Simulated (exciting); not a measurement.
# TiW (Cmmm) in exciting: band structure with AM05

Aim: the band structure of TiW with AM05.

Program: exciting sodium. These are calculated values, not measurements. Logs are shortened: lines on timing, memory, paths and dates and some standing lists are left out, and cuts for length are marked.

**1. The undisturbed crystal**

Symmetry: Cmmm, No. 65, orthorhombic system. The conventional cell has a = 3.187 Å, b = 4.509 Å, c = 4.468 Å, α = 90.00°, β = 90.00°, γ = 90.00°. Around W (site symmetry mmm) lie 4 Ti at 2.74 Å and 4 W at 2.76 Å. Around Ti (site symmetry mmm) lie 4 W at 2.74 Å and 4 Ti at 2.76 Å.

The cell comes from a database or a generator and needn't be the stable form of this composition.

**2. Band structure, AM05 (volume scaled by 0.88)**

File input.xml:

```xml
<input>
  <title>TiW</title>
  <structure speciespath="./" tshift="false" cartesian="true">
    <crystal scale="1.88972612463">
      <basevect>1.527241333200 -2.160579948200 0.000000000000</basevect>
      <basevect>1.527241333200 2.160579948200 0.000000000000</basevect>
      <basevect>0.000000000000 0.000000000000 4.281724713900</basevect>
    </crystal>
    <species speciesfile="W.xml" rmt="2.3">
      <atom coord="2.886067845956 0.000000000000 4.045643525156"/>
    </species>
    <species speciesfile="Ti.xml" rmt="2">
      <atom coord="0.000000000000 0.000000000000 0.000000000000"/>
    </species>
  </structure>
  <groundstate do="fromscratch" ngridk="10 10 6" rgkmax="8" gmaxvr="14" lmaxapw="10" lmaxmat="10" lmaxvr="8" stype="Methfessel-Paxton 2" swidth="0.00499791" nempty="18" ValenceRelativity="iora*" epsengy="1e-05" epspot="1e-05" maxscl="60" outputlevel="low">
    <libxc exchange="XC_GGA_X_AM05" correlation="XC_GGA_C_AM05"/>
  </groundstate>
  <properties>
    <bandstructure>
      <plot1d>
        <path steps="60">
          <point coord="0 0 0" label="G"/>
          <point coord="0.3749150209 0.3749150209 0" label="X"/>
          <point coord="0 0.5 0" label="S"/>
          <point coord="0 0.5 0.5" label="R"/>
          <point coord="0.3749150209 0.3749150209 0.5" label="A"/>
          <point coord="0 0 0.5" label="Z"/>
          <point coord="0 0 0" label="G"/>
          <point coord="-0.5 0.5 0" label="Y"/>
          <point coord="-0.3749150209 0.6250849791 0" label="X1"/>
          <point coord="-0.3749150209 0.6250849791 0.5" label="A1"/>
          <point coord="-0.5 0.5 0.5" label="T"/>
          <point coord="-0.5 0.5 0" label="Y" breakafter="true"/>
          <point coord="0 0 0.5" label="Z"/>
          <point coord="-0.5 0.5 0.5" label="T"/>
        </path>
      </plot1d>
    </bandstructure>
  </properties>
</input>
```

Potentials or basis: all-electron LAPW+lo, shipped species files, valence relativity iora*.

The run is started by

```bash
$ OMP_NUM_THREADS=1 exciting_smp
```

INFO.OUT:

```text
================================================================================
EXCITING SODIUM started
[... 10 lines left out ...]

 Lattice vectors (cartesian) :
      2.8860678460     -4.0829043725      0.0000000000
      2.8860678460      4.0829043725      0.0000000000
      0.0000000000      0.0000000000      8.0912870503

 Reciprocal lattice vectors (cartesian) :
      1.0885373530     -0.7694504615      0.0000000000
      1.0885373530      0.7694504615     -0.0000000000
     -0.0000000000      0.0000000000      0.7765371897

 Unit cell volume                           :     190.6879934808
 Brillouin zone volume                      :       1.3008171564

 Species :    1 (W)
     parameters loaded from                 :    W.xml
     name                                   :    tungsten

     atomic positions (cartesian) :
       1 :   2.88606785 -0.00000000  4.04564353

 Species :    2 (Ti)
     parameters loaded from                 :    Ti.xml
     name                                   :    titanium

     atomic positions (cartesian) :
       1 :   0.00000000  0.00000000  0.00000000

 Total number of atoms per unit cell        :       2

 Spin treatment                             :    spin-unpolarised

 Number of Bravais lattice symmetries       :       8
 Number of crystal symmetries               :       8

 k-point grid                               :      10   10    6
 Total number of k-points                   :     124
 k-point set is reduced with crystal symmetries

 R^MT_min * |G+k|_max (rgkmax)              :       8.00000000

 G-vector grid sizes                        :      24    24    40
 Total number of G-vectors                  :    8811

 Total nuclear charge                       :     -96.00000000
 Total electronic charge                    :      96.00000000

 Number of empty states                     :      18
 Total number of valence states             :      39

 Exchange-correlation type                  :     100
     libxc; exchange: Armiento & Mattsson 05; correlation: Armiento & Mattsson 05 (see libxc for references)

 Smearing scheme                            :    Methfessel-Paxton order 2, Phys. Rev. B 40, 3616 (1989)
 Smearing width                             :       0.00499791

++++++++++++++++++++++++++++++++++++++++++++++++++++++++++++++++++++++++++++++++
+ Ending initialization                                                        +
++++++++++++++++++++++++++++++++++++++++++++++++++++++++++++++++++++++++++++++++

********************************************************************************
* Groundstate module started                                                   *
********************************************************************************
 Output level for this task is set to low

++++++++++++++++++++++++++++++++++++++++++++++++++++++++++++++++++++++++++++++++
[... 5 lines left out ...]
+ SCF iteration number :    1                                                  +
++++++++++++++++++++++++++++++++++++++++++++++++++++++++++++++++++++++++++++++++
 Total energy                               :    -16988.68946493
 _______________________________________________________________
 Fermi energy                               :         0.52863351
 DOS at Fermi energy (states/Ha/cell)       :        86.81179068
 Electron charge: Core leakage              :         0.00000557

++++++++++++++++++++++++++++++++++++++++++++++++++++++++++++++++++++++++++++++++
+ SCF iteration number :    2                                                  +
++++++++++++++++++++++++++++++++++++++++++++++++++++++++++++++++++++++++++++++++
 Total energy                               :    -17005.90727471
 _______________________________________________________________
 Fermi energy                               :         0.52662571
 DOS at Fermi energy (states/Ha/cell)       :        64.61994032
 Electron charge: Core leakage              :         0.00000535

 RMS change in effective potential (target) :  0.733795E-01  ( 0.100000E-04)
 Absolute change in total energy   (target) :   17.2178      ( 0.100000E-04)
 Charge distance                   (target) :  0.558813E-02  ( 0.100000E-04)

++++++++++++++++++++++++++++++++++++++++++++++++++++++++++++++++++++++++++++++++
+ SCF iteration number :    3                                                  +
++++++++++++++++++++++++++++++++++++++++++++++++++++++++++++++++++++++++++++++++
 Total energy                               :    -17004.23279684
 _______________________________________________________________
 Fermi energy                               :         0.51927029
 DOS at Fermi energy (states/Ha/cell)       :        65.79133051
 Electron charge: Core leakage              :         0.00000533

 RMS change in effective potential (target) :  0.588328E-01  ( 0.100000E-04)
 Absolute change in total energy   (target) :   1.67448      ( 0.100000E-04)
 Charge distance                   (target) :  0.476193E-02  ( 0.100000E-04)

++++++++++++++++++++++++++++++++++++++++++++++++++++++++++++++++++++++++++++++++
+ SCF iteration number :    4                                                  +
++++++++++++++++++++++++++++++++++++++++++++++++++++++++++++++++++++++++++++++++
 Total energy                               :    -17001.04394610
 _______________________________________________________________
 Fermi energy                               :         0.52345544
 DOS at Fermi energy (states/Ha/cell)       :        63.14954009
 Electron charge: Core leakage              :         0.00000542

 RMS change in effective potential (target) :  0.423536E-01  ( 0.100000E-04)
 Absolute change in total energy   (target) :   3.18885      ( 0.100000E-04)
 Charge distance                   (target) :  0.447450E-02  ( 0.100000E-04)
[... 114 lines left out ...]
 RMS change in effective potential (target) :  0.874831E-07  ( 0.100000E-04)
 Absolute change in total energy   (target) :  0.740228E-04  ( 0.100000E-04)
 Charge distance                   (target) :  0.742483E-07  ( 0.100000E-04)

++++++++++++++++++++++++++++++++++++++++++++++++++++++++++++++++++++++++++++++++
+ SCF iteration number :   14                                                  +
++++++++++++++++++++++++++++++++++++++++++++++++++++++++++++++++++++++++++++++++
 Total energy                               :    -17009.19545483
 _______________________________________________________________
 Fermi energy                               :         0.51847051
 DOS at Fermi energy (states/Ha/cell)       :        64.59286034
 Electron charge: Core leakage              :         0.00000527

 RMS change in effective potential (target) :  0.138413E-07  ( 0.100000E-04)
 Absolute change in total energy   (target) :  0.323077E-05  ( 0.100000E-04)
 Charge distance                   (target) :  0.835848E-08  ( 0.100000E-04)

++++++++++++++++++++++++++++++++++++++++++++++++++++++++++++++++++++++++++++++++
+ SCF iteration number :   15                                                  +
++++++++++++++++++++++++++++++++++++++++++++++++++++++++++++++++++++++++++++++++
 Total energy                               :    -17009.19545579
 _______________________________________________________________
 Fermi energy                               :         0.51847051
 DOS at Fermi energy (states/Ha/cell)       :        64.59285355
 Electron charge: Core leakage              :         0.00000527

 RMS change in effective potential (target) :  0.116621E-07  ( 0.100000E-04)
 Absolute change in total energy   (target) :  0.961369E-06  ( 0.100000E-04)
 Charge distance                   (target) :  0.179948E-08  ( 0.100000E-04)

++++++++++++++++++++++++++++++++++++++++++++++++++++++++++++++++++++++++++++++++
| Convergency criteria checked for the last 2 iterations                       +
| Convergence targets achieved. Performing final SCF iteration                 +
++++++++++++++++++++++++++++++++++++++++++++++++++++++++++++++++++++++++++++++++
 Total energy                               :    -17009.19545425
 _______________________________________________________________
 Fermi energy                               :         0.51847051
 DOS at Fermi energy (states/Ha/cell)       :        64.59286062
 Electron charge: Core leakage              :         0.00000527

++++++++++++++++++++++++++++++++++++++++++++++++++++++++++++++++++++++++++++++++
[... 12 lines left out ...]
| EXCITING SODIUM stopped                                                      =
================================================================================
```

It took 93 s on 1 thread of Intel Xeon 6975P-C (Granite Rapids), shared host; peak memory 0.13 GiB.

What came out:

| Item | Value |
| --- | --- |
| Band gap on the k mesh | none (metal or under the smearing width) |
| Density of states at the Fermi level | 2.37 states/eV per cell |

Levels at the corners of the path, in eV from the Fermi level:
| point | band 17 | band 18 | band 19 | band 20 | band 21 | band 22 |
| --- | --- | --- | --- | --- | --- | --- |
| Γ | -4.65 | -2.49 | 0.29 | 0.45 | 0.67 | 2.07 |
| X | -3.75 | -3.03 | -2.15 | 0.17 | 3.15 | 3.28 |
| S | -2.74 | -1.97 | -1.47 | -0.83 | -0.05 | 3.04 |
| R | -4.66 | -2.37 | -1.25 | 1.84 | 2.04 | 3.30 |
| A | -2.85 | -2.01 | -1.49 | -1.41 | -1.12 | 3.83 |
| Z | -4.14 | -2.10 | -1.01 | 0.03 | 0.40 | 2.66 |
| Γ | -4.65 | -2.49 | 0.29 | 0.45 | 0.67 | 2.07 |
| Y | -4.57 | -3.84 | -2.02 | 1.88 | 3.50 | 4.17 |
| X1 | -3.75 | -3.03 | -2.15 | 0.17 | 3.15 | 3.28 |
| A1 | -2.85 | -2.01 | -1.49 | -1.41 | -1.12 | 3.83 |
| T | -3.28 | -2.17 | -1.42 | 0.21 | 1.31 | 1.39 |
| Y | -4.57 | -3.84 | -2.02 | 1.88 | 3.50 | 4.17 |
| Z | -4.14 | -2.10 | -1.01 | 0.03 | 0.40 | 2.66 |
| T | -3.28 | -2.17 | -1.42 | 0.21 | 1.31 | 1.39 |

Caveat: spin-orbit coupling is left out, which moves the levels of the heavy elements.
